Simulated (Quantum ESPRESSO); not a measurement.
Runs of Quantum ESPRESSO 7.5 on SrC2. The structure is tetragonal, space group I4/mmm (No. 139). The conventional cell has a = 4.114 Å, b = 4.114 Å, c = 6.766 Å, α = 90.00°, β = 90.00°, γ = 90.00°. Around Sr (site symmetry 4/mmm) lie 10 C at 2.79 to 2.97 Å. C (site symmetry 4mm) has 1 C at 1.19 Å as nearest neighbours. 

```tsv
level	potentials or basis	form of the LDA correlation	pressure (GPa)	largest force (eV/Å)
AM05	GBRV 1.5 PBE	-	(a)	7.47
LDA	GBRV 1.5 LDA	PZ81	(b)	6.36
WC	GBRV 1.5 PBE	-	5.7	7.23
BLYP	GBRV 1.5 PBE	-	8.8	(c)
PBEsol	GBRV 1.5 PBEsol	-	5.5	7.14
```

Alike in all rows: task dielectric tensor; no spin polarisation; cell as given; k mesh 6 × 6 × 6, shifted; cutoff (eV) 612; smearing fermi-dirac 0.05 eV.

**Question.** Fill in the values left out.

**Answer.** (a) 6.8; (b) 2.8; (c) 6.43.

Caveats: the cell is more than 3 GPa from zero pressure, which shifts response properties (some runs); the potentials were made for another functional, which shifts forces and pressure (some runs); forces of over 1 eV/Å show positions far from the minimum, so gaps and moduli don't describe the material at rest (some runs).

Runs at the PBE level aren't shown here.

Run times: 5 timed runs behind this (inputs of 3 atoms) took 5.8 to 6.5 min of wall time each (median 5.9 min), on one thread of Intel Xeon at 2.5 GHz (Skylake/Cascade Lake). The hosts were shared, so the times are rough.
